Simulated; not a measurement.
**Formation energy of NiCl2**

Level of theory: DFT, PBEsol, scalar-relativistic, collinear spin; plane waves to 420 eV with PAW datasets, 10×10×6 k-mesh, Gaussian smearing of 0.05 eV. The datasets are the program's generated set soft_2.

The chain of runs began from a cell as deposited in COD, expanded in volume. The relaxation changed the space group from C2/m to R-3m (read at 0.02 Å), so the results may not describe the measured structure. The database's entry of this formula in the relaxed cell's space group, R-3m, not the entry of the start, has axes of 3.483 × 3.483 × 17.400 Å and 20.31 Å³/atom (1963), the relaxed one 3.418 × 3.418 × 18.295 Å and 20.57.

It takes space group R-3m (No. 166, trigonal). The conventional cell has a = 3.418 Å, b = 3.418 Å, c = 18.295 Å, α = 90.00°, β = 90.00°, γ = 120.00°. Ni (site symmetry -3m) is surrounded by 6 Cl at 2.36 Å. Cl (site symmetry 3m) is surrounded by 3 Ni at 2.36 Å. (Neighbours are counted to 15 % beyond the shortest distance.)

The elements were computed in their standard states (gases as isolated molecules) with the same datasets, cutoff and functional. The compound's run is ferromagnetic, with site spin moments Ni 1.44; Cl 0.22 μB. Total energies depend on the potentials used, so only differences within one code and one set of settings carry meaning.

Energy of the relaxed cell (3 atoms, smearing extrapolated to zero): -7928.418 eV. Elements, in eV/atom: Ni -5804.974, Cl -1060.712.

What is the formation energy?

[-7928.418 − (1 × -5804.974 + 2 × -1060.712)] / 3 = -0.67 eV/atom, or -65 kJ per mole of atoms.

The value is for 0 K, without zero-point energy and without any correction for the binding of gas molecules. Uncorrected semilocal values for oxides, chalcogenides and halides often miss by tenths of an eV an atom. A negative value shows stability against the elements alone, not against other compounds or structures.

The run wasn't fully tested for a lower electronic state. Site moments are of spin, integrated over atomic spheres. The structure is built of weakly bound layers, and this functional has no dispersion term, so their spacing and all that hangs on it (volume, the soft elastic constants, low modes, dielectric constants) are poorly given. No antiparallel order was tried.

Time and hardware: the run behind this (3 atoms in its input, 2 SCF iterations) took 27 s (wall time) on 4 threads (processor not recorded). The program was a development build.
